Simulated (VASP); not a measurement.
# HfO2 (Fm-3m) in VASP: a series of runs, part 2 of 2

VASP 6.6.1. Earlier steps stand in the parts before.

### Step 4. Single point, r2SCAN0

This run uses another cell than the first one, of 10.79 Å³/atom, 0.977 times its volume.

Contents of POSCAR:

```
HfO2
1.0
    0.0000000000      2.5291823175      2.5291823175
    2.5291823175      0.0000000000      2.5291823175
    2.5291823175      2.5291823175      0.0000000000
Hf O
1 2
Direct
    0.0000000000      0.0000000000      0.0000000000
    0.2500000000      0.2500000000      0.2500000000
    0.7500000000      0.7500000000      0.7500000000
```

Contents of INCAR.step1:

```
PREC = Accurate
ENCUT = 520
EDIFF = 1E-5
ISMEAR = 0
SIGMA = 0.01
LREAL = F
LASPH = T
NELM = 100
ALGO = Normal
ISIF = 2
LWAVE = T
LCHARG = F
NBANDS = 18
GGA = PE
```

Contents of INCAR.step2:

```
PREC = Accurate
ENCUT = 520
EDIFF = 1E-7
ISMEAR = 0
SIGMA = 0.01
LREAL = F
LASPH = T
NELM = 100
ALGO = Normal
ISIF = 2
LWAVE = F
LCHARG = F
METAGGA = R2SCAN
LHFCALC = T
AEXX = 0.25
LMIXTAU = T
PRECFOCK = Normal
HFRCUT = -1
NBANDS = 18
ISTART = 1
```

Contents of KPOINTS:

```
Automatic mesh
0
Gamma
  6 6 6
```

Potentials or basis: VASP PAW PBE potentials, release 64 (Hf_pv, O).

Command:

```bash
> cat potpaw_PBE.64/Hf_pv/POTCAR potpaw_PBE.64/O/POTCAR > POTCAR
> cp INCAR.step1 INCAR
> mpirun -np 1 vasp_std > vasp.out
> cp INCAR.step2 INCAR
> mpirun -np 1 vasp_std > vasp.out
```

OUTCAR:

```text
PREC = Accurate
   ENCUT = 520
   EDIFF = 1E-7
   ISMEAR = 0
   LREAL = F
   LASPH = T
   NELM = 100
   ISIF = 2
   METAGGA = R2SCAN
   LHFCALC = T
   AEXX = 0.25
   PRECFOCK = Normal
   ISTART = 1

 ion  position               nearest neighbor table
   1  0.000  0.000  0.000-   3 2.19   3 2.19   3 2.19   2 2.19   3 2.19   2 2.19   2 2.19   2 2.19

   2  0.250  0.250  0.250-   1 2.19   1 2.19   1 2.19   1 2.19
   3  0.750  0.750  0.750-   1 2.19   1 2.19   1 2.19   1 2.19

  LATTYP: Found a face centered cubic cell.
 ALAT       =     5.0583646350

  Lattice vectors:

 A1 = (   0.0000000000,   2.5291823175,   2.5291823175)
 A2 = (   2.5291823175,   0.0000000000,   2.5291823175)
 A3 = (   2.5291823175,   2.5291823175,   0.0000000000)

Analysis of symmetry for initial positions (statically):
=====================================================================
 Subroutine PRICEL returns:
 Original cell was already a primitive cell.

 Routine SETGRP: Setting up the symmetry group for a
 face centered cubic supercell.

 Subroutine GETGRP returns: Found 48 space group operations
 (whereof 48 operations were pure point group operations)
 out of a pool of 48 trial point group operations.

The static configuration has the point symmetry O_h .

Analysis of symmetry for dynamics (positions and initial velocities):
=====================================================================
 Subroutine PRICEL returns:
 Original cell was already a primitive cell.

 Routine SETGRP: Setting up the symmetry group for a
 face centered cubic supercell.

 Subroutine GETGRP returns: Found 48 space group operations
 (whereof 48 operations were pure point group operations)
 out of a pool of 48 trial point group operations.

The dynamic configuration has the point symmetry O_h .

 Subroutine INISYM returns: Found 48 space group operations
 (whereof 48 operations are pure point group operations),
 and found     1 'primitive' translations

----------------------------------------------------------------------------------------

                                     Primitive cell

  volume of cell :      32.3572

  direct lattice vectors                    reciprocal lattice vectors
     0.000000000  2.529182318  2.529182318    -0.197692352  0.197692352  0.197692352
     2.529182318  0.000000000  2.529182318     0.197692352 -0.197692352  0.197692352
     2.529182318  2.529182318  0.000000000     0.197692352  0.197692352 -0.197692352

  length of vectors
     3.576803935  3.576803935  3.576803935     0.342413197  0.342413197  0.342413197

  position of ions in fractional coordinates (direct lattice)
     0.000000000  0.000000000  0.000000000
     0.250000000  0.250000000  0.250000000
     0.750000000  0.750000000  0.750000000

  ion indices of the primitive-cell ions
   primitive index   ion index
                 1           1
                 2           2
[... 29 lines left out ...]
            Coordinates               Weight
  0.000000  0.000000  0.000000      1.000000
  0.166667  0.000000  0.000000      8.000000
  0.333333  0.000000  0.000000      8.000000
  0.500000  0.000000  0.000000      4.000000
  0.166667  0.166667  0.000000      6.000000
  0.333333  0.166667  0.000000     24.000000
[... 8 lines left out ...]
 -0.333333  0.333333  0.166667     24.000000
 -0.333333  0.500000  0.166667     12.000000
   k-points           NKPTS =     16   k-points in BZ     NKDIM =    216   number of bands    NBANDS=     18
   number of dos      NEDOS =    301   number of ions     NIONS =      3
   total plane-waves  NPLWV =  21952
   dimension x,y,z NGX =    28 NGY =   28 NGZ =   28
   dimension x,y,z NGXF=    56 NGYF=   56 NGZF=   56
   ions per type =               1   2
   NGX,Y,Z   is equivalent  to a cutoff of  13.01, 13.01, 13.01 a.u.
   NGXF,Y,Z  is equivalent  to a cutoff of  26.03, 26.03, 26.03 a.u.
 SYSTEM =  unknown system
   PREC   = accura    normal or accurate (medium, high low for compatibility)
   ISTART =      1    job   : 0-new  1-cont  2-samecut
   ICHARG =      0    charge: 1-file 2-atom 10-const
   ISPIN  =      1    spin polarized calculation?
   LNONCOLLINEAR =      F non collinear calculations
   LSORBIT =      F    spin-orbit coupling
   LASPH  =      T    aspherical Exc in radial PAW
   ENCUT  =  520.0 eV  38.22 Ry    6.18 a.u.   6.65  6.65  6.65*2*pi/ulx,y,z
   NELM   =    100;   NELMIN=  2; NELMDL=  0     # of ELM steps
   EDIFF  = 0.1E-06   stopping-criterion for ELM
   LREAL  =      F    real-space projection
   EDIFFG = 0.1E-05   stopping-criterion for IOM
   NSW    =      0    number of steps for IOM
   IBRION =     -1    ionic relax: 0-MD 1-quasi-New 2-CG
   NFREE  =      0    steps in history (QN), initial steepest desc. (CG)
   ISIF   =      2    stress and relaxation
   ISYM   =      3    0-nonsym 1-usesym 2-fastsym
   POTIM  = 0.5000    time-step for ionic-motion
   TEBEG  =    0.0;   TEEND  =   0.0 temperature during run
   PSTRESS=    0.0 pullay stress
   NELECT =      22.0000    total number of electrons
   NUPDOWN=      -1.0000    fix difference up-down
   EMIN   =  10.00;   EMAX   =-10.00  energy-range for DOS
   EFERMI =   0.00;   METHOD = LEGACY
   ISMEAR =     0;   SIGMA  =   0.01  broadening in eV -4-tet -1-fermi 0-gaus
   EFERMI_NEDOS =   21; number of points for ismear=-14 and -15
   IALGO  =     38    algorithm
   IMIX   =      1    mixing-type and parameters
     AMIX     =   0.40;   BMIX     =  1.00
     AMIX_MAG =   1.60;   BMIX_MAG =  1.00
  volume/ion in A,a.u.               =      10.79        72.79
  Fermi-wavevector in a.u.,A,eV,Ry     =   1.439546  2.720348 28.195259  2.072293
  Thomas-Fermi vector in A             =   2.558390
   LORBIT       =      0    0 simple, 1 ext, 2 COOP (PROOUT), +10 PAW based schemes
   METAGGA = R2SCAN    functional components
   LHFCALC =     T    Hartree Fock is set to
   PRECFOCK=normal    Normal, Fast or Accurate (Low or Medium for compatibility)
   ENCUT4O =  -1.0   cutoff for four orbital integrals eV
   NKREDX  =     1    reduce k-point grid by
   NKREDY  =     1    reduce k-point grid by
   NKREDZ  =     1    reduce k-point grid by
   AEXX    =    0.2500 exact exchange contribution
   HFSCREEN=    0.0000 screening length (either q_TF or 0.3 A-1)
   HFSCREENC=   0.0000 screening length for correlation (either q_TF or 0.3 A-1)
   ENCUTFOCK=  -1.0 apply spherical cutoff to Coloumb kernel
   IVDW    =     0    specifies the selected vdW correction
   LEPSILON=     F    determine dielectric tensor
   LRPA    =     F    only Hartree local field effects (RPA)
 non-spin polarized calculation
 Gauss-broadening in eV      SIGMA  =   0.01
  energy-cutoff  :      520.00
  volume of cell :       32.36
 maximum number of plane-waves:       893
 NGX is ok and might be reduce to    28
  NGX = 20; NGY = 20; NGZ = 20

 number of electron      21.9999992 magnetization

 Free energy of the ion-electron system (eV)
  ---------------------------------------------------
  ext. energy  EPLUGINS =         0.00000000
  ---------------------------------------------------
  free energy    TOTEN  =       -67.58290914 eV

  energy without entropy =      -67.58290914  energy(sigma->0) =      -67.58290914

 E-fermi :   2.7684     XC(G=0):  -9.8010

 val. band max:        2.6656863262   @ k =   0.5000   0.5000   0.0000
 cond. band min:       9.1183917110   @ k =   0.5000   0.5000   0.0000
 fundamental gap:      6.4527053848
 Fermi energy:         2.7683749432

 k-point     1 :       0.0000    0.0000    0.0000
  band No.  band energies     occupation
      1     -29.2073      2.00000
      2     -29.2073      2.00000
      3     -29.2073      2.00000
      4     -18.4988      2.00000
      5     -15.2753      2.00000
      6      -3.2487      2.00000
[... 313 lines left out ...]
      5     -16.2562      2.00000
      6      -3.7559      2.00000
[... 10 lines left out ...]
     17      18.4918      0.00000
     18      18.6905      0.00000

------------------------ aborting loop because EDIFF is reached ----------------------------------------

  FORCE on cell =-STRESS in cart. coord.  units (eV):
  Direction    XX          YY          ZZ          XY          YZ          ZX
  --------------------------------------------------------------------------------------
  -------------------------------------------------------------------------------------
  Total       -1.7101246     -1.7101246     -1.7101246     -0.0000000     -0.0000000     -0.0000000
  in kB      -84.6774821    -84.6774821    -84.6774821     -0.0000000     -0.0000000     -0.0000000
  external PRESSURE =     -84.6774821 kB  Pullay stress =       0.0000000 kB

 VOLUME and BASIS-vectors are now :
 -----------------------------------------------------------------------------
  energy-cutoff  :      520.00
  volume of cell :       32.36
      direct lattice vectors                 reciprocal lattice vectors
     0.000000000  2.529182318  2.529182318    -0.197692352  0.197692352  0.197692352
     2.529182318  0.000000000  2.529182318     0.197692352 -0.197692352  0.197692352
     2.529182318  2.529182318  0.000000000     0.197692352  0.197692352 -0.197692352

 POSITION                                       TOTAL-FORCE (eV/Angst)
 -----------------------------------------------------------------------------------
      0.00000      0.00000      0.00000        -0.000000     -0.000000     -0.000000
      1.26459      1.26459      1.26459        -0.000000     -0.000000     -0.000000
      3.79377      3.79377      3.79377         0.000000      0.000000      0.000000
 -----------------------------------------------------------------------------------
    total drift:                                0.000000      0.000000      0.000000

  FREE ENERGIE OF THE ION-ELECTRON SYSTEM (eV)
  ---------------------------------------------------
  free  energy   TOTEN  =       -67.5829091414 eV

  energy  without entropy=      -67.5829091414  energy(sigma->0) =      -67.58290914
```

Wall time 35 min (1 thread of Intel Xeon 6975P-C (Granite Rapids), shared host); peak memory 0.18 GiB.

What came out:

```yaml
Free_energy: -67.5829 eV
Pressure: -8.5 GPa
Band_gap_on_the_k_mesh: 6.45 eV, direct
```

Caveat: the PAW data sets were made with another functional, which shifts forces and pressure a little; spin-orbit coupling is left out, which moves the levels of the heavy elements. A k mesh can miss the band edges.

### Step 5. The runs side by side

```csv
task,level,cell,k mesh,cutoff (eV),smearing,exchange at q = 0,grid for exact exchange (PRECFOCK),gap on the mesh (eV),pressure (GPa)
single point,PBE,"Fm-3m, 11.04 Å³/atom",8 × 8 × 8,520,fermi-dirac 0.02 eV,-,-,3.76,-3.6
relaxation of cell and atoms,PBE,relaxed,8 × 8 × 8,600,fermi-dirac 0.02 eV,-,-,3.80,0.0
single point,r2SCAN0,"Fm-3m, 10.79 Å³/atom",6 × 6 × 6,520,gaussian 0.01 eV,truncated,Normal,6.45,-8.5
```

Alike in all rows: potentials or basis VASP PAW PBE potentials, release 64 (Hf_pv, O); no spin polarisation.

Caveats: spin-orbit coupling is left out, which moves the levels of the heavy elements; the PAW data sets were made with another functional, which shifts forces and pressure a little (some runs).

Absolute energies hang on the potentials; compare differences alone.
